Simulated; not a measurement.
## Which element?

Cell vectors (Å):

```
3.2370 0.0000 0.0000
0.0000 3.2370 0.0000
0.0000 0.0000 3.2370
```

| atom | a | b | c |
| --- | --- | --- | --- |
| Sc | 0.5000 | 0.5000 | 0.5000 |
| X | 0.0000 | 0.0000 | 0.0000 |

The calculation used r²SCAN, all-electron LAPW, scalar-relativistic. k mesh 14×14×14, strains of ±0.008, Fermi-Dirac smearing of 0.050 eV.

Elastic constants of a crystal by Kohn-Sham DFT: slopes of the stress over finite engineering strains of the given cell, Voigt indices, Cartesian axes as in the cell vectors.

| index | elastic (GPa) |
| --- | --- |
| 11 | 132.9 |
| 12 | 77.4 |
| 44 | 47.2 |

All X atoms are one element. Which one was computed?

Cu; the crystal is ScCu (Pm-3m).

Known limits: responses of metals move with mesh and smearing.

The r2SCAN elastic-constant run behind this (2 atoms in its input) needed 9.9 min of wall time on one thread of Arm Neoverse V2, with a peak memory of 1.3 GiB. The host was shared, and the program was a development build.
